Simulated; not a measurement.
Superlattices of relaxed bulk AlCo (Pm-3m, 11.60 Å³/atom, gap on the mesh 0.00 eV) and AlIr in the same structure; m/n counts planes of the exchanged element, first for AlCo. Cell and atoms are relaxed, and the formation energy counts from both relaxed end members.

These are results of DFT PBE, scalar-relativistic, plane waves, PAW, not measurements.

Cutoff 420 eV, Gaussian smearing of 0.10 eV, energies at zero smearing, symmetry of each start kept, no spin polarisation.

```csv
start,atoms,k mesh,formation energy (meV/atom),volume (Å³/atom)
1/5 along [110],12,12×8×4,2.4,13.41
2/2 along [110],8,12×8×4,7.8,12.74
1/3 along [001],8,12×12×4,-5.1,13.20
1/1 along [110],4,12×8×8,17.2,12.81
```

Zero in every row: gap on the mesh (eV).

Spin-orbit coupling is left out, which matters for the bands of heavy elements. Spin polarisation was left out, and a magnetic state may lie lower.

Small energy differences in metals hang on the k mesh (about 10 mJ/m² or 1 to 2 meV/atom on the mesh of the relaxation).

Cost: 4 runs of about 11 core-minutes in all, on Intel Xeon Platinum 8488C (Sapphire Rapids) (shared hosts).